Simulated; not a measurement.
**GeS2: stable or not**

It was relaxed at this level from a Materials Project cell.

Computed with DFT PBE, scalar-relativistic, plane waves, PAW. Plane waves to 420 eV, an 8×8×2 mesh through Γ for the 6-atom cell and 0.02 eV Gaussian smearing; no spin polarisation.

```cif
data_structure
_symmetry_space_group_name_H-M 'P4_2/nmc:1'
_symmetry_Int_Tables_number 137
_cell_length_a 3.5161
_cell_length_b 3.5161
_cell_length_c 12.9873
_cell_angle_alpha 90.000
_cell_angle_beta 90.000
_cell_angle_gamma 90.000
_cell_volume 160.56
loop_
_atom_site_label
_atom_site_type_symbol
_atom_site_symmetry_multiplicity
_atom_site_Wyckoff_symbol
_atom_site_fract_x
_atom_site_fract_y
_atom_site_fract_z
_atom_site_occupancy
Ge1 Ge 2 b 0.00000 0.00000 0.50000 1
S1 S 4 d 0.00000 0.50000 0.89039 1
```

Formation energies are uncorrected and refer to the elements' standard structures at the same level.

Question: These tests were run: energy against the elements; phonons on a 2×2×1 q mesh; elastic tensor. What do they show?

Answer:

| test | result |
| --- | --- |
| energy against the elements | −0.287 eV/atom |
| phonons on a 2×2×1 q mesh | no imaginary mode on the mesh, but the interpolation dips to 26i cm⁻¹ between its points |
| elastic tensor | least eigenvalue 1 GPa |

It fails none of these tests outright. Competing phases weren't compared here. Undecided within the accuracy: phonons on a 2×2×1 q mesh.

Weakly bound directions are ill-defined at this level, which has no dispersion term. The reference form of S is held partly by dispersion forces, which this level lacks. The run for the phonons used an 8×8×2 k mesh. The run for the elastic tensor used an 8×8×2 k mesh.

Wall time of the runs, where recorded: PBE single point (6 atoms), 5.4 s; PBE cell relaxation (2 runs, 6 atoms), 19 s to 2.9 min each; PBE elastic-constant run (6 atoms), 8.6 min; PBE phonon run, 11 min. They ran on one thread of Intel Xeon at 2.7 GHz. Launch command: `dft run input.yaml --threads 1 --pin off --max-ram 2560MiB --backend cpu --events-out ev --progress --plain --runs-dir out`. Each time covers all that its run computed. The hosts were shared, and the program was a development build.
